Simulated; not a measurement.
**SiC with yttrium replacing C: Gradients around a point defect**

Defect: yttrium replacing C, cell charge -1, 54 atoms; a supercell of SiC (zinc blende type, F-43m) built from a COD entry, with the ions relaxed around the defect (PBE).

Space group F-43m (No. 216); a = 13.0740 Å.

| site | Wyckoff | site symmetry | x | y | z |
| --- | --- | --- | --- | --- | --- |
| Si1 | 16e | .3m | 0.3832 | 0.1168 | 0.3832 |
| Si3 | 24g | 2.mm | 0.7500 | 0.0862 | 0.7500 |
| Si5 | 48h | ..m | 0.7509 | 0.9166 | 0.5834 |
| Si14 | 4d | -43m | 0.7500 | 0.7500 | 0.7500 |
| Si18 | 16e | .3m | 0.0830 | 0.5830 | 0.9170 |
| Y | 4a | -43m | 0.5000 | 0.0000 | 0.5000 |
| C29 | 48h | ..m | 0.6679 | 0.9958 | 0.6679 |
| C32 | 16e | .3m | 0.8333 | 0.8333 | 0.6667 |
| C36 | 16e | .3m | 0.1645 | 0.6645 | 0.8355 |
| C42 | 24f | 2.mm | 0.0000 | 0.6665 | 0.0000 |

One atom of each set is listed; the run and its k-mesh use a cell of 54 atoms with edges of 9.24, 9.24, 9.24 Å.

Level of theory: DFT, PBE, plane waves and PAW, scalar-relativistic, 420 eV cutoff, Γ-centred 3×3×3 k-points, Fermi–Dirac smearing 0.01 eV, cell charge -1.

V_zz is the principal component of the electric field gradient with the largest magnitude, and η = (V_xx − V_yy)/V_zz.

(1) What gradients do the nuclei at and around the defect feel?

## Answers

(1) The run is not spin-polarised.

```
site  atoms alike  distance (Å)  to the next image (Å)  V_zz (10²¹ V/m²)     η
   Y            1          0.00                   9.24              0.00     –
 Si1            4          2.65                   7.25             -5.41  0.00
 C29           12          3.11                   6.14              0.82  0.57
 Si5           12          3.62                   6.44             -0.41  0.58
 C42            6          4.36                   6.89             -0.20  0.04
 Si3            6          4.76                   4.76              2.02  0.43
 C36            4          5.34                   5.34             -0.41  0.00
Si18            4          5.66                   5.66             -0.66  0.00
```

The nearest sites are listed, then the nearest (where missing) and the farthest of each element: 8 of 10 sites, with |V_zz| up to 0.077 on the others.

In the pure host every site is cubic and has no gradient, so all of these come from the defect and its images.

The impurity has 4 Si at 2.65 Å, 12 C at 3.11 Å.

The defect repeats with the cell of 54 atoms, so it feels its images. Si3, C36 and Si18 lie about as near to a second image as to the first, so V_zz and η there (zeros too) aren't those beside a lone defect. The relaxation keeps the site symmetry -43m of the start, so the impurity can't leave its site; a start off the site could end lower. A uniform background compensates the cell's charge. With a gap of 0.5 eV on this mesh, small gradients can still move by 0.1 × 10²¹ V/m² or more as the k-mesh gets denser. The cell keeps the host's lattice, and with the defect in it the PBE pressure is 9 GPa (in a charged cell this depends on the convention for the mean potential).

The relaxation (7 steps) took 2.8 min of wall time (2.8 min of CPU time) and 1.2 GiB at its peak, on 1 thread of Intel Xeon 6975P-C (Granite Rapids) (x86_64; 16 cores open to the job, memory cap 3.0 GiB, no GPU), a shared host with a load of 0.9 a core.
